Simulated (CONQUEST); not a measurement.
Crystal: CsI.

```
Cs I
1.0
     4.56670    0.00000    0.00000
     0.00000    4.56670    0.00000
     0.00000    0.00000    4.56670
Cs I
1 1
Direct
  0.00000 0.00000 0.00000
  0.50000 0.50000 0.50000
```

* Program: CONQUEST 1.3
* Task: single point
* Functional: PBEsol
* Potentials or basis: PseudoDojo NC PBEsol, DZP, grid cutoff 120 Ha
* k mesh: 6 × 6 × 6
* Occupations: fermi-dirac, width 0.05 eV
* Spin: no spin polarisation

On this cell: pressure -0.5 GPa; largest force zero by symmetry; band gap on the k mesh 3.80 eV, indirect (least direct gap 3.88 eV).

The same run follows on a disturbed copy (atoms moved at random, drawn with an rms of 0.05 Å):

```xyz
2
Lattice="4.5667 0.0000 0.0000 0.0000 4.5667 0.0000 0.0000 0.0000 4.5667" Properties=species:S:1:pos:R:3 pbc="T T T"
Cs    0.0407    4.5658    4.5503
I     2.2392    2.2865    2.2549
```

Problem. What changes?

Solution. The energy moves by +1.4 meV/atom; pressure -0.5 GPa; largest force 0.065 eV/Å; band gap on the k mesh 3.80 eV, indirect (least direct gap 3.88 eV).

Forces in eV/Å, atoms in the order of the input:
```
Cs  -0.063  0.003 -0.011
I    0.063 -0.003  0.012
```

Caveats: spin-orbit coupling is left out, which moves the levels of the heavy elements; the basis of atomic orbitals isn't converged, which shifts pressures, moduli and gaps.

A k mesh can miss the band edges.

Run times: of two timed runs behind this (PBEsol single point), the shorter needed 66 s of wall time and the longer 74 s, on one thread of Intel Xeon Platinum 8259CL (Skylake/Cascade Lake). Launch command: `OMP_NUM_THREADS=1 Conquest`. The hosts were shared, so the times are rough.
